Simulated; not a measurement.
Computed with an electronic-structure code, DFT PBE, scalar-relativistic, plane waves, PAW. All cells share a 420 eV cutoff and Γ-centred k meshes spaced at most about 0.3 Å⁻¹ (about 0.25 or finer for metals, 2π included). No spin polarisation.

Each guess is relaxed in cell and atoms at zero pressure, on a coarse mesh first where it starts far from rest and then on a converged one. The steps can't lower the symmetry of the start, but it can rise. Energies are static (0 K, no zero-point motion).

This guess for Li3Ga2 isn't its lowest structure:

```yaml
crystal:
  lattice:
    - [3.17577, 0.00000, 0.00000]
    - [-1.58788, 2.75030, 0.00000]
    - [0.00000, 0.00000, 11.51031]
  atoms:
    - { symbol: Li, position: [0.00000, 0.00000, 0.00000] }
    - { symbol: Li, position: [0.33333, 0.66667, 0.21386] }
    - { symbol: Li, position: [0.00000, 0.00000, 0.42771] }
    - { symbol: Ga, position: [0.66667, 0.33333, 0.62440] }
    - { symbol: Ga, position: [0.33333, 0.66667, 0.80331] }
```

Question: What does it relax into?

Answer: P3m1 at 20.1 Å³/atom → P3m1 at 18.4 Å³/atom. Conventional cell: a = 3.009 Å, c = 11.716 Å. Around Li on its first site lie 3 Ga at 2.77 Å and 9 Li at 3.01–3.09 Å; Li on its second site has 12 Li at 3.01–3.10 Å; Li on its third site is surrounded by 3 Ga at 2.77 Å and 9 Li at 3.01–3.10 Å; Ga on its first site is surrounded by 3 Li at 2.77 Å and 9 Ga at 2.87–3.01 Å; 1 more site not described.

Space group P3m1 (No. 156). a = 3.009 Å, b = 3.009 Å, c = 11.716 Å, α = 90.00°, β = 90.00°, γ = 120.00°
```
atom  site  symmetry       x       y       z
  Li    1b       3m.  0.3333  0.6667  0.9952
  Li    1c       3m.  0.6667  0.3333  0.2137
  Li    1b       3m.  0.3333  0.6667  0.4325
  Ga    1a       3m.  0.0000  0.0000  0.6166
  Ga    1c       3m.  0.6667  0.3333  0.8113
```

Question: Compare it with the lowest Li3Ga2 structure at this level.

Answer: It lies 233 meV/atom above the lowest of the 3 forms computed, a structure that the Crystallography Open Database (COD) lists. Space group R-3m (No. 166), trigonal, a = 4.372 Å, c = 13.813 Å. Li on a site of symmetry 3m is surrounded by 4 Li at 2.66–2.71 Å, 4 Ga at 2.67–2.80 Å, 3 Ga at 3.10 Å and 3 Li at 3.19 Å; around Li on a site of symmetry -3m lie 6 Li at 2.71 Å, 2 Ga at 2.77 Å and 6 Ga at 3.12 Å; Ga has 5 Li at 2.67–2.80 Å, 3 Ga at 2.69 Å and 6 Li at 3.10–3.12 Å. That form has 15.2 Å³/atom and no gap on its mesh, nor has the guess's end. Counting all near atoms (those within 1.25 times the shortest distance at each site; a plus sign parts nearer from farther groups), the guess's end has Li 12, Ga 12 and the lowest form has Li 8+6, Ga 8+6.

Some candidate types were left out of the draw beforehand, so a known form may be missing.
